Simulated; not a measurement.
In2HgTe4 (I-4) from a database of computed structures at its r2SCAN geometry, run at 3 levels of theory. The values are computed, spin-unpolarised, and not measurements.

The r2SCAN input:
```yaml
crystal:
  lattice:
    - [-3.1786771461, 3.1786771461, 6.287693506]
    - [3.1786771461, -3.1786771461, 6.287693506]
    - [3.1786771461, 3.1786771461, -6.287693506]
  atoms:
    - { symbol: In, position: [0.25, 0.75, 0.5] }
    - { symbol: In, position: [0.5, 0.5, 0.0] }
    - { symbol: Hg, position: [0.0, 0.0, 0.0] }
    - { symbol: Te, position: [0.8626664846, 0.3680491971, 0.9572674025] }
    - { symbol: Te, position: [0.4107817946, 0.9053990821, 0.0427325975] }
    - { symbol: Te, position: [0.0946009179, 0.1373335154, 0.5053827125] }
    - { symbol: Te, position: [0.6319508029, 0.5892182054, 0.4946172875] }
kpoints:
  mp_grid: { grid: [6, 6, 6] }
  band_path:
    path:
      - [0.0, 0.0, 0.0]
      - [0.0, 0.0, 0.5]
      - [0.25, 0.25, 0.25]
      - [0.0, 0.5, 0.0]
      - [0.5, 0.5, -0.5]
      - [0.3138925351, 0.6861074649, -0.3138925351]
      - [-0.3138925351, 0.3138925351, 0.3138925351]
      - [-0.1277850701, 0.1277850701, 0.5]
      - [0.5, 0.5, -0.1277850701]
    npoints: 1
hamiltonian:
  xc: r2scan
scf:
  occupations: { method: fixed }
  n_extra_bands: 5
output:
  forces: true
  stress: true
  eigenvalues: true
  write_density: true
  write_potential: true
  elf: true
  volumetric_format: npy
```

Main results, then, where recorded, the levels near the gap in eV from the Fermi energy (columns number the bands from 0), one row a point of the path (Γ, X, P, N, M, S, S₀, R, G):
```
Crystal: 7 atoms, lattice volume = 254.123 Å³
Symmetry: 4 space group operations
Space group: I-4 (ITA 82)
```
```
Basis set: ecut = 500 eV, 6491 PW (Γ)
k-points: 36 of 216 (time reversal used)
SCF 1 converged in 7 iterations: F = -53033.620948 eV  dr2 = 3.95e-8
Free energy (F): -53033.620948 eV
Fermi energy:    6.586627 eV
--- Forces (eV/Å), atoms counted from 1 ---
  atom   1  In      0.00000      0.00000      0.00000
  atom   2  In      0.00000      0.00000      0.00000
  atom   3  Hg      0.00000      0.00000      0.00000
  atom   4  Te      0.00089    -0.00010      0.00475
  atom   5  Te    -0.00089      0.00010      0.00475
  atom   6  Te      0.00010      0.00089    -0.00475
  atom   7  Te    -0.00010    -0.00089    -0.00475
--- Stress (GPa, compression-positive) ---
       -0.024825       0.000001       0.000000
       -0.000001      -0.024825       0.000000
        0.000000       0.000000      -0.025316
  P = ⅓ Tr σ = -0.0250 GPa (-0.250 kbar)
```
```tsv
band_52	band_53	band_54	band_55	band_56	band_57
-0.141	0.000	0.000	0.971	1.947	2.766
-0.772	-0.556	-0.545	1.249	1.671	2.772
-0.793	-0.786	-0.644	1.870	1.982	2.147
-1.266	-0.995	-0.532	2.527	2.628	3.016
-1.245	-0.929	-0.929	1.540	1.776	2.352
-1.298	-0.785	-0.551	2.101	2.577	2.844
-1.298	-0.785	-0.551	2.101	2.577	2.844
-0.858	-0.743	-0.595	1.534	1.960	2.881
-0.858	-0.743	-0.595	1.534	1.960	2.881
```

With r2SCAN the gap is 0.97 eV and direct, at Γ.

HSE06. Against the first input these blocks differ (the band path and keys that only write files left aside):
```yaml
kpoints:
  mp_grid: { grid: [4, 4, 4] }
hamiltonian:
  xc: hse06
```

```
Basis set: ecut = 420 eV, 4933 PW (Γ)
k-points: 14 of 64 (time reversal used)
SCF 1 stopped early in 4 iterations: F = -52931.062282 eV  dr2 = 1.70e-5
Exchange kernel: α = 0.2500, screened, ω = 0.2079 Å⁻¹, Wigner–Seitz truncation, v(0) = 1046.8883 eV·Å³, q-mesh 4×4×4
SCF 2 stopped early in 6 iterations: F = -52960.365493 eV  dr2 = 5.48e-6
hybrid outer 1: dexx = +3.219e-2 eV, tail = 2.57e-4 eV
SCF 3 converged in 5 iterations: F = -52960.365433 eV  dr2 = 2.17e-9
hybrid outer 2: dexx = +2.096e-6 eV, tail = 4.60e-8 eV, Δε = 1.57e-3 eV, ΔF = 4.55e-3 eV/Å
Free energy (F): -52960.365433 eV
Fermi energy:    6.382879 eV
--- Forces (eV/Å), atoms counted from 1 ---
  atom   1  In      0.00000      0.00000      0.00000
  atom   2  In      0.00000      0.00000      0.00000
  atom   3  Hg      0.00000      0.00000      0.00000
  atom   4  Te      0.04584      0.03564    -0.02653
  atom   5  Te    -0.04584    -0.03564    -0.02653
  atom   6  Te    -0.03564      0.04584      0.02653
  atom   7  Te      0.03564    -0.04584      0.02653
--- Stress (GPa, compression-positive) ---
       -0.268167       0.000000       0.000000
        0.000000      -0.268167       0.000000
        0.000000       0.000000      -0.268855
  P = ⅓ Tr σ = -0.2684 GPa (-2.684 kbar)
```
```tsv
band_52	band_53	band_54	band_55	band_56	band_57
-0.146	0.000	0.000	1.288	2.352	3.098
-0.814	-0.598	-0.588	1.610	2.040	3.229
-0.834	-0.831	-0.692	2.249	2.403	2.522
-1.352	-1.040	-0.580	2.967	3.104	3.497
-1.303	-1.002	-1.002	1.940	2.172	2.811
-1.387	-0.830	-0.594	2.516	3.036	3.321
-1.387	-0.830	-0.594	2.516	3.036	3.321
-0.907	-0.794	-0.645	1.906	2.341	3.372
-0.907	-0.794	-0.645	1.906	2.341	3.372
```

With HSE06 the gap is 1.29 eV and direct, at Γ. The mean stress, -0.3 GPa, is small, and the program warns that its thresholds are loose for a hybrid's stress.

PBE0. Against the first input these blocks differ (the band path and keys that only write files left aside):
```yaml
kpoints:
  mp_grid: { grid: [4, 4, 4] }
hamiltonian:
  xc: pbe0
```

```
Basis set: ecut = 420 eV, 4933 PW (Γ)
k-points: 14 of 64 (time reversal used)
SCF 1 stopped early in 4 iterations: F = -52931.061744 eV  dr2 = 1.70e-5
Exchange kernel: α = 0.2500, full range, Wigner–Seitz truncation, v(0) = 22181.1874 eV·Å³, q-mesh 4×4×4
SCF 2 stopped early in 6 iterations: F = -52952.647294 eV  dr2 = 1.95e-5
hybrid outer 1: dexx = +5.224e-2 eV, tail = 3.23e-4 eV
SCF 3 converged in 6 iterations: F = -52952.647408 eV  dr2 = 2.49e-9
hybrid outer 2: dexx = +8.005e-6 eV, tail = 9.87e-8 eV, Δε = 2.19e-3 eV, ΔF = 9.70e-3 eV/Å
SCF 4 converged in 2 iterations: F = -52952.647409 eV  dr2 = 5.24e-10
hybrid outer 3: dexx = +2.172e-9 eV, tail = 1.18e-9 eV, Δε = 2.47e-4 eV, ΔF = 8.59e-5 eV/Å
Free energy (F): -52952.647409 eV
Fermi energy:    6.068269 eV
--- Forces (eV/Å), atoms counted from 1 ---
  atom   1  In      0.00000      0.00000      0.00000
  atom   2  In      0.00000      0.00000      0.00000
  atom   3  Hg      0.00000      0.00000      0.00000
  atom   4  Te      0.06053      0.04106    -0.03307
  atom   5  Te    -0.06053    -0.04106    -0.03307
  atom   6  Te    -0.04106      0.06053      0.03307
  atom   7  Te      0.04106    -0.06053      0.03307
--- Stress (GPa, compression-positive) ---
       -0.389799       0.000000       0.000000
        0.000000      -0.389799       0.000000
        0.000000       0.000000      -0.389036
  P = ⅓ Tr σ = -0.3895 GPa (-3.895 kbar)
```
```tsv
band_52	band_53	band_54	band_55	band_56	band_57
-0.151	0.000	0.000	1.865	2.995	3.726
-0.843	-0.624	-0.611	2.215	2.663	3.889
-0.864	-0.852	-0.721	2.878	3.034	3.158
-1.401	-1.071	-0.612	3.624	3.766	4.168
-1.342	-1.044	-1.044	2.572	2.808	3.459
-1.437	-0.859	-0.620	3.155	3.694	3.990
-1.437	-0.859	-0.620	3.155	3.694	3.990
-0.932	-0.824	-0.666	2.510	2.969	4.045
-0.932	-0.824	-0.666	2.510	2.969	4.045
```

The PBE0 gap is direct at Γ: 1.86 eV. The mean stress, -0.4 GPa, is small, and the program warns that its thresholds are loose for a hybrid's stress.

The hybrids run on coarser meshes, which limits their stresses and small splittings of levels.

Totals of different functionals can't be compared.

Spin-orbit coupling is left out; in compounds of Pb, Bi, Tl or Hg it can lower a gap by up to about 1 eV, split its edges or invert the bands.

Wall time of the runs with 7 atoms in the input: PBE band structure, 63 s on 2 threads; r2SCAN single point, 73 s on 2 threads; PBE relaxation, 2 min on 2 threads; HSE06 single point, 3.8 min on one NVIDIA H100 GPU, with 2 threads; r2SCAN relaxation, 4.3 min on 2 threads; PBE0 single point, 4.6 min on one NVIDIA H100 GPU, with 2 threads. They ran on 2 threads of AMD EPYC 7R13 (Zen 3), plus one NVIDIA H100 GPU for 2 of the runs. The times give a sense of scale, and aren't a controlled comparison. The hosts were shared, so the times are rough. The program was a development build.
